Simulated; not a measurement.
What DFT gives for Ag2TeS3

```yaml
crystal:
  lattice:
    - [3.43723, 5.86149, 0.00000]
    - [3.43723, -5.86149, 0.00000]
    - [3.22582, 0.00000, -7.09811]
  atoms:
    - { symbol: Ag, position: [0.48440, 0.93460, 0.86920] }
    - { symbol: Ag, position: [0.93460, 0.48440, 0.36920] }
    - { symbol: S, position: [0.81710, 0.05690, 0.55570] }
    - { symbol: S, position: [0.05690, 0.81710, 0.05570] }
    - { symbol: Ag, position: [0.15060, 0.27600, 0.90600] }
    - { symbol: Ag, position: [0.27600, 0.15060, 0.40600] }
    - { symbol: Te, position: [0.60130, 0.79870, 0.40000] }
    - { symbol: Te, position: [0.79870, 0.60130, 0.90000] }
    - { symbol: S, position: [0.74490, 0.22050, 0.03090] }
    - { symbol: S, position: [0.22050, 0.74490, 0.53090] }
    - { symbol: S, position: [0.50360, 0.41380, 0.59720] }
    - { symbol: S, position: [0.41380, 0.50360, 0.09720] }
```

Single point with PBE, no spin polarisation. Cutoff 420 eV, PAW datasets, 5×5×4 Γ-centred k mesh, fermi-dirac filling (width 0.1 eV).

Q: Describe some of the short contacts.

A: Te–S at 2.38 Å: least valence density 0.68 e/Å³ and ELF 0.66 there, a shared, covalent-like contact. Ag–S at 2.53 Å: least valence density 0.41 e/Å³ and ELF 0.27 there. Both are smooth PAW fields, read partly inside the augmentation spheres.

Q: Which atom feels the largest force, and which way?

A: The largest is on S10 (and as large on other atoms): 0.24 eV/Å, components (-0.09, -0.20, 0.11). It makes 131° with the line to a nearest neighbour, Te7 at 2.38 Å.

Q: Is the cell too large or too small?

A: The pressure is -0.2 GPa (compression positive), so with the atoms held at these fractions the cell is close to zero pressure.

Q: What is the character of the valence top and the conduction bottom?

A: Within 0.7 eV of the edges, the states project mainly on S p (65 %) and Ag d (27 %) below the gap and on Te p (38 %) and S p (36 %) above it.

Q: Is there a gap, and of what kind?

A: The gap is 1.08 eV, direct at the points sampled. A semilocal functional usually gives too small a gap.

Origin: a database entry at a rescaled volume. Caveats: no spin-orbit coupling, which can shift this gap by tenths of an eV.

Timing: the run behind this (12 atoms in its input) took 1.7 min of wall time on one thread (processor not recorded). The program was a development build.
